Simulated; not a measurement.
## Structures of MnAl: which is lowest?

Plane-wave DFT with scalar-relativistic PAW potentials, cutoff 420 eV, Γ-centred meshes chosen by cell and gap, Gaussian smearing with energies taken to zero width. Every cell was relaxed (cell and atoms) in a run of its own, within the symmetry of its start. Functional: PBEsol.

Relaxed structures (starts from databases or built by putting these elements on another compound's sites):
A. P4/mmm, 2 atoms in the computed cell, a = 2.733 Å, c = 3.409 Å; sites (symmetry × multiplicity) Mn 4/mmm × 1, Al 4/mmm × 1; start: database
B. Pm-3m, 2 atoms in the computed cell, a = 2.914 Å; sites (symmetry × multiplicity) Mn m-3m × 1, Al m-3m × 1; start: database

Problem. Rank them by energy. Could pressure change the order?

Solution.
| structure | group | E − E(lowest) (meV/atom) | V (Å³/atom) | gap on mesh (eV) |
| --- | --- | --- | --- | --- |
| A | P4/mmm | 0.0 | 12.73 | 0.00 |
| B | Pm-3m | 27.0 | 12.37 | 0.00 |

A is lowest, 27 meV/atom under B. The two lowest differ in volume by under 3 %, too little for a first-order estimate of what pressure does to that pair (other pairs aren't weighed here); with rigid cells even 3 % in favour of the higher one would need about 11 GPa. Other structures may lie lower than all of these, and vibrations aren't counted.

Only parallel moments were tried here. Magnetic cells started from one order each; another order can shift an energy by tens of meV per atom.

Of two timed runs behind this (PBEsol cell relaxation; inputs of 2 atoms), the shorter took 23 s of wall time and the longer 1.8 min, on one thread (processor not recorded). The program was a development build.
